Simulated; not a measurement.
Crystal: TePtSe.

```
Pt Te Se
1.0
     3.90767    0.00000    0.00000
    -1.95383    3.38414    0.00000
     0.00000    0.00000    5.34241
Pt Te Se
1 1 1
Direct
  0.33333 0.66667 0.99249
  0.00000 0.00000 0.25261
  0.66667 0.33333 0.75490
```

The cell comes from a database or a generator and needn't be the stable form of this composition.

```yaml
Program: an electronic-structure code
Task: single point
Functional: PBE
Potentials_or_basis: built-in PAW
Cutoff: "420 eV (not typed: the program's choice for these potentials)"
k_mesh: 8 × 8 × 5
Occupations: fermi-dirac, width 0.05 eV
Spin: no spin polarisation
```

On this cell: pressure 2.0 GPa; largest force 0.264 eV/Å; band gap on the k mesh none (metal or under the smearing width).

The same run follows on a disturbed copy (atoms moved at random, drawn with an rms of 0.05 Å):

```
Pt Te Se
1.0
     3.90767    0.00000    0.00000
    -1.95383    3.38414    0.00000
     0.00000    0.00000    5.34241
Pt Te Se
1 1 1
Direct
  0.32149 0.66288 0.99480
  0.00595 0.01340 0.25377
  0.66922 0.32918 0.75093
```

Task: What changes?

Result: The energy (extrapolated to zero smearing) moves by +8.8 meV/atom; pressure 1.7 GPa; largest force 0.781 eV/Å; band gap on the k mesh none (metal or under the smearing width).

Forces on the atoms (eV/Å):
```
Pt   0.517  0.447 -0.378
Te  -0.235 -0.448  0.300
Se  -0.282  0.001  0.078
```

Stress tensor (GPa, compression positive):
```
 1.50 -0.10  0.06
-0.10  3.01 -1.33
 0.06 -1.33  0.61
```

Timing: of two timed runs behind this (PBE single point; inputs of 3 atoms), the shorter needed 5.8 s of wall time and the longer 13 s, on 2 threads of Intel Xeon at 2.7 GHz. Launch command: `dft run input.yaml --threads 2 --pin off --max-ram 5120MiB --backend cpu --events-out ev --progress --plain --runs-dir out`. The hosts were shared, and the program was a development build.
